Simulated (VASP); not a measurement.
Input of a VASP 6.6.1 run:

File INCAR:

```
PREC = Accurate ; ENCUT = 520
EDIFF = 1E-7 ; ISMEAR = 0
SIGMA = 0.02 ; LREAL = F
LASPH = T ; NELM = 80
ALGO = Fast ; ISIF = 2
LWAVE = F ; LCHARG = F
GGA = PE ; ICORELEVEL = 1
```

KPOINTS

```
regular mesh
0
Gamma
  8 8 4
```

POSCAR

```
CuCl
1.0
    3.9100000000      0.0000000000      0.0000000000
   -1.9550000000      3.3861593288      0.0000000000
    0.0000000000      0.0000000000      6.4200000000
Cu Cl
2 2
Direct
    0.6666666667      0.3333333333      0.5000000000
    0.3333333333      0.6666666667      0.0000000000
    0.6666666667      0.3333333333      0.8850000000
    0.3333333333      0.6666666667      0.3850000000
```

Potentials or basis: VASP PAW PBE potentials, release 64 (Cu, Cl).

Command:

```sh
$ cat potpaw_PBE.64/Cu/POTCAR potpaw_PBE.64/Cl/POTCAR > POTCAR
$ mpirun -np 1 vasp_std > vasp.out
```

(1) What does it give for the band gap on the k mesh?

(2) What does it give for the largest force?

(3) Predict the pressure.

Answers

(1) 0.44 eV, direct.

(2) 0.047 eV/Å.

(3) -2.4 GPa.

The VASP run behind this (4 atoms in its input) took 32 s (wall time) on one MPI rank of Intel Xeon 6975P-C (Granite Rapids). The host was shared with other jobs, which can slow a run.
